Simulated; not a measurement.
BiBrO:

```xyz
6
Lattice="3.9160 0.0000 0.0000 0.0000 3.9160 0.0000 0.0000 0.0000 8.0770" Properties=species:S:1:pos:R:3 pbc="T T T"
Bi    1.9580    0.0000    6.8331
Bi    0.0000    1.9580    1.2439
Br    1.9580    0.0000    2.8027
Br    0.0000    1.9580    5.2743
O     1.9580    1.9580    0.0000
O     0.0000    0.0000    0.0000
```

- Program: an electronic-structure code
- Task: relaxation of cell and atoms
- Functional: PBEsol
- Dispersion: D3(BJ)
- Potentials or basis: built-in PAW
- Cutoff: 420 eV (not typed: the program's choice for these potentials)
- k mesh: 7 × 7 × 4
- Occupations: fermi-dirac, width 0.05 eV
- Spin: no spin polarisation

At the start: volume 20.64 Å³/atom.

Task: Where does the relaxation end?

Result: It ends after 9 steps and the volume is 19.46 Å³/atom (-5.8 %); space group P4/nmm (No. 129, to 0.05 Å).

Step by step:
| step | energy change (eV) | largest force (eV/Å) | volume (Å³) |
| --- | --- | --- | --- |
| 1 | 0.0000 | 0.1659 | 123.86 |
| 2 | -0.0252 | 0.3552 | 117.13 |
| 3 | -0.0507 | 0.0815 | 118.62 |
| 4 | -0.0554 | 0.0212 | 118.17 |
| 5 | -0.0593 | 0.0184 | 117.01 |
| 6 | -0.0593 | 0.0045 | 117.07 |
| 7 | -0.0519 | 0.0040 | 117.07 |
| 8 | -0.0526 | 0.0005 | 116.73 |
| 9 | -0.0520 | 0.0005 | 116.73 |

Final structure:
```xyz
6
Lattice="3.8972 0.0000 0.0000 0.0000 3.8972 0.0000 0.0000 0.0000 7.6858" Properties=species:S:1:pos:R:3 pbc="T T T"
Bi    1.9486    0.0000    6.4374
Bi    0.0000    1.9486    1.2485
Br    1.9486    0.0000    2.7262
Br    0.0000    1.9486    4.9596
O     1.9486    1.9486    0.0000
O     0.0000    0.0000    0.0000
```

Caveat: the plane-wave basis is chosen anew once the cell has moved, so the energies of steps on either side of that aren't comparable; the PAW data sets come from PBE, with cores solved anew for the run's functional, which leaves a small shift of forces and pressure.

The PBEsol+D3(BJ) cell relaxation behind this (6 atoms in its input) took 12 s (wall time) on 2 threads of AMD EPYC 9R45 (Zen 5), with a peak memory of 0.52 GiB. Command: `dft run input.yaml --threads 2 --pin off --max-ram 5632MiB --backend cpu --events-out ev --progress --plain --runs-dir out`. The host was shared with other jobs. The program was a development build.
